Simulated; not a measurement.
## BiAu₂

Level of theory: DFT, PBE, scalar-relativistic, no spin polarisation; plane waves to 420 eV with PAW datasets, 6×6×6 k-mesh, Gaussian smearing of 0.05 eV; PAW files: the program's generated set soft_2.

```xyz
6
Lattice="0.0000 4.0421 4.0421 4.0421 0.0000 4.0421 4.0421 4.0421 0.0000" Properties=species:S:1:pos:R:3 pbc="T T T"
Bi    4.0421    4.0421    4.0421
Bi    6.0631    6.0631    6.0631
Au    1.0105    1.0105    1.0105
Au    1.0105    3.0315    3.0315
Au    3.0315    3.0315    1.0105
Au    3.0315    1.0105    3.0315
```

The chain of runs began from a cell as deposited in COD, expanded in volume.

Cell and atoms are those of this level's equilibrium.

The cell has space group Fd-3m (read at 0.01 Å). In it the stress is 0.02, 0.02, 0.02, 0.00, 0.00, 0.00 GPa and the largest force component 0.000 eV/Å. Each change below starts from this cell, without further relaxation. Stress is in GPa, positive in compression, in the order xx, yy, zz, yz, xz, xy; energies are counted from the cell above and are free energies with the smearing's entropy, which match forces and stress in a metal.

Problem. What happens when atom 5 (Au) is moved by 0.20 Å along z?

Solution. The energy changes by 107.1 meV per cell, and the force on it along the shift is -1.096 eV/Å (−F/u = 5.48 eV/Å²). Stress: 0.63, 0.63, 0.75, -0.32, -0.32, -0.03.
```tsv
atom	Fx (eV/Å)	Fy	Fz
Bi1	0.051	0.051	0.106
Bi2	0.041	0.041	0.063
Au3	-0.039	-0.039	-0.085
Au4	-0.593	0.038	0.505
Au5	0.500	0.500	-1.096
Au6	0.038	-0.593	0.505
```
In a harmonic crystal the energy would rise by −½F·u = ½ × 5.48 × 0.20² eV = 109.6 meV, which matches.

Problem. One atom was moved along a Cartesian axis, and these forces appeared. Which atom, and about how far?
```
atom  Fx (eV/Å)      Fy      Fz
 Bi1     -0.004  -0.004   0.008
 Bi2     -0.004  -0.004   0.008
 Au3     -0.047  -0.047  -0.105
 Au4     -0.004   0.055   0.049
 Au5      0.004   0.004  -0.009
 Au6      0.055  -0.004   0.049
```

Solution. Atom 3 (Au) is moved by 0.02 Å along z; the energy changes by 1.0 meV per cell.

Problem. A single strain component, atoms carried along, gave the stress -3.12, -2.51, -2.51, 0.00, 0.00, 0.00. Which component, and about how large?

Solution. An engineering strain of 3 % in xx; the energy changes by 40.3 meV per cell.

Problem. What stress follows from an engineering strain of 3 % in xy, atoms carried along?

Solution. 0.13, 0.13, 0.03, 0.00, 0.00, -0.90 GPa; the energy changes by 11.0 meV per cell.
```tsv
atom	Fx (eV/Å)	Fy	Fz
Bi1	0.000	0.000	0.086
Bi2	0.000	0.000	-0.086
Au3	0.000	0.000	0.000
Au4	0.000	0.000	0.000
Au5	0.000	0.000	0.000
Au6	0.000	0.000	0.000
```
The change of the stress over the strain gives a clamped-atom stiffness of about 30 GPa for this component.
In a harmonic crystal the energy would rise by V(½Cε² − σ₀ε), with σ₀ the stress of the unstrained cell, = 11.1 meV, which matches.

Problem. All atoms and the cell are disturbed at random:
```xyz
6
Lattice="-0.0406 4.0558 4.0514 3.9604 0.0167 3.9941 3.9814 4.0195 -0.0043" Properties=species:S:1:pos:R:3 pbc="T T T"
Bi    4.1251    4.1821    4.0326
Bi    5.9767    5.8187    5.9065
Au    0.8857    1.0625    0.9025
Au    1.0813    3.0300    3.0103
Au    2.8499    3.1080    1.0917
Au    2.8589    1.0058    3.1490
```
Give the energy change, the stress and the forces.

Solution. 744.5 meV per cell; stress 8.08, 5.59, 7.63, -0.11, 1.26, 0.41 GPa.
| atom | Fx (eV/Å) | Fy | Fz |
| --- | --- | --- | --- |
| Bi1 | -0.972 | -0.388 | -0.260 |
| Bi2 | -0.130 | 1.226 | 0.950 |
| Au3 | 1.105 | -0.063 | 0.648 |
| Au4 | -1.571 | 0.536 | 1.058 |
| Au5 | 1.344 | -1.092 | -0.696 |
| Au6 | 0.225 | -0.220 | -1.700 |

Problem. All atoms and the cell are disturbed at random:
```
CELL_PARAMETERS angstrom
-0.06375 4.10588 4.14520
3.99776 0.05019 4.03126
4.02464 4.01883 0.02330
ATOMIC_POSITIONS crystal
Bi 0.49668 0.50346 0.50760
Bi 0.74972 0.74370 0.74403
Au 0.12245 0.13158 0.12816
Au 0.63414 0.13225 0.12117
Au 0.11376 0.12186 0.63286
Au 0.13325 0.61714 0.11618
```
Give the energy change, the stress and the forces.

Solution. 69.3 meV per cell; stress -0.34, -0.11, -0.11, -0.53, 0.80, 0.39 GPa.
| atom | Fx (eV/Å) | Fy | Fz |
| --- | --- | --- | --- |
| Bi1 | 0.052 | -0.144 | -0.020 |
| Bi2 | -0.036 | 0.053 | 0.102 |
| Au3 | -0.407 | 0.052 | -0.205 |
| Au4 | 0.118 | 0.015 | -0.413 |
| Au5 | -0.165 | -0.032 | 0.383 |
| Au6 | 0.438 | 0.056 | 0.153 |

Scalar-relativistic only: spin–orbit splittings of the heavy atoms' levels are missing.

Timing: 7 timed runs behind this (PBE single point; inputs of 6 atoms) needed 2.7 to 19 s of wall time each (median 14 s), on 4 threads of Arm Neoverse V2. Launch command: `dft run input.yaml --threads 4 --pin off --max-ram 7168MiB --backend cpu --events-out ev --progress --plain --runs-dir out`. The hosts were shared with other jobs. The program was a development build.
